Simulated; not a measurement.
The system is CaSb2.

```
Sb Ca
1.0
     4.69673    0.00000    0.00000
     0.00000    4.27080    0.00000
    -2.02930    0.00000    8.76930
Sb Ca
4 2
Direct
  0.95001 0.75000 0.38303
  0.04999 0.25000 0.61697
  0.19961 0.75000 0.98053
  0.80039 0.25000 0.01947
  0.59071 0.75000 0.71222
  0.40929 0.25000 0.28778
```

The cell is a database's computed one.

Base run:

```yaml
Program: an electronic-structure code
Functional: r2SCAN
Potentials_or_basis: built-in PAW
Cutoff: "500 eV (not typed: the program's choice for these potentials)"
k_mesh: 6 × 6 × 3
Occupations: fermi-dirac, width 0.05 eV
Spin: no spin polarisation
```

Its results: band gap on the k mesh none (metal or under the smearing width); pressure -0.3 GPa; largest force 0.103 eV/Å.

Task: The run is repeated on the same cell with these changes: functional from r2SCAN to revPBE; cutoff from 500 eV (not typed: the program's choice for these potentials) to 420 eV (not typed: the program's choice for these potentials). What comes out?

Result: Band gap on the k mesh none (metal or under the smearing width); pressure 1.4 GPa; largest force 0.354 eV/Å.

Caveats: spin-orbit coupling is left out, which moves the levels of the heavy elements; the PAW data sets come from PBE, with cores solved anew for the run's functional, which leaves a small shift of forces and pressure.

Wall times with 6 atoms in the input: revPBE band structure, 38 s; r2SCAN band structure, 40 s. They ran on 2 threads of AMD EPYC 7R43 (Zen 3). Launch command: `dft run input.yaml --threads 2 --pin off --max-ram 5632MiB --backend cpu --events-out ev --progress --plain --runs-dir out`. Each time covers all that its run computed. The hosts were shared, and the program was a development build.
